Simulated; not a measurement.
Ni:

```
CELL_PARAMETERS angstrom
0.00000 1.73757 1.73757
1.73757 0.00000 1.73757
1.73757 1.73757 0.00000
ATOMIC_POSITIONS crystal
Ni 0.00000 0.00000 0.00000
```

Program: an electronic-structure code. Alike in all runs: task single point; level PBE; potentials or basis built-in PAW; cell as given; k mesh 11 × 11 × 11; cutoff (eV) 420; smearing fermi-dirac 0.05 eV.

Question: Order these runs on this cell by their pressure, lowest first.
A. spin collinear, ferromagnetic start; fixed moment (μB) 2.0
B. spin collinear, program default start; fixed moment (μB) 0.0
C. spin collinear, ferromagnetic start; fixed moment (μB) 1.5
D. spin collinear, ferromagnetic start; fixed moment (μB) 1.2
E. spin collinear, ferromagnetic start; fixed moment (μB) 0.8

Answer: B (7.0 GPa), E (9.7 GPa), D (15.1 GPa), C (21.2 GPa), A (38.1 GPa).

Caveats: the total moment is fixed, so each spin has its own Fermi level; the thresholds are loose for stress; the pressure on the cell as given is tens of GPa (some runs).

Cost: 5 timed runs behind this (PBE single point) took 0.43 to 0.57 s of wall time each (median 0.46 s), on 2 threads of Intel Xeon 6975P-C (Granite Rapids). The hosts were shared with other jobs. The program was a development build.
